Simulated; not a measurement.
**Zone-centre phonons of W₃N₄ at 25 GPa: input and output**

The calculation used DFT PBEsol, scalar-relativistic, plane waves, PAW.

Launched with:
```bash
dft run input.yaml --threads 2 --pin off --max-ram 7168MiB --backend cpu --events-out ev --progress --plain --runs-dir out
```

Input (bare energies are in eV):
```yaml
crystal:
  lattice:
    - [4.099028266, 0.0, 0.0]
    - [0.0, 4.099028266, 0.0]
    - [0.0, 0.0, 4.099028266]
  atoms:
    - { symbol: W, position: [0.5, 0.5, 0.0] }
    - { symbol: W, position: [0.0, 0.5, 0.5] }
    - { symbol: W, position: [0.5, 0.0, 0.5] }
    - { symbol: "N", position: [0.5, 0.5, 0.5] }
    - { symbol: "N", position: [0.5, 0.0, 0.0] }
    - { symbol: "N", position: [0.0, 0.5, 0.0] }
    - { symbol: "N", position: [0.0, 0.0, 0.5] }
basis:
  ecutwfc: 420
kpoints:
  mp_grid: { grid: [10, 10, 10] }
hamiltonian:
  xc: pbesol
scf:
  occupations: { method: fermi_dirac, width: 0.15 }
output:
  eigenvalues: true
phonons:
  method: dfpt
  eigenvectors: true
```

Results section of the output:
```
--- Phonons (Γ-DFPT): 5 representative perturbations + reference, on 216 of 1000 k-points (Σ response iterations 15) ---
  k mesh reduced under 8 symmetry operations, with k and −k counted as one. Each operation leaves every solved displacement unchanged or reverses it
  ASR residual: 1.314e-3 → 0.000e0 eV/Å²; symmetrization residual: 1.851e-6 eV/Å²
  ASR residual per site (eV/Å²): 1.31e-3 1.31e-3 1.31e-3 1.72e-4 1.46e-4 1.46e-4 1.46e-4
  Γ frequencies (cm⁻¹): -316.93 -316.93 -316.93 -99.07 -99.07 -99.07 0.00 0.00 0.00 372.02 372.02 372.02 484.58 484.58 484.58 537.82 537.82 537.82 552.33 552.33 552.33
  non-analytic LO–TO correction: not included (Born effective charges unavailable; polar crystals: no LO–TO splitting at Γ)
```

It took 3.3 min on 2 threads of Arm Neoverse V1 (shared host), peak memory 1.9 GiB.

In a metal, frequencies and elastic constants depend on the k mesh and the smearing, soft modes and shear constants most. Spin–orbit coupling is left out, which can shift energies with elements as heavy as these. Other phases may be more stable at this pressure.

Negative frequencies stand for imaginary ones: the cell is unstable against these modes.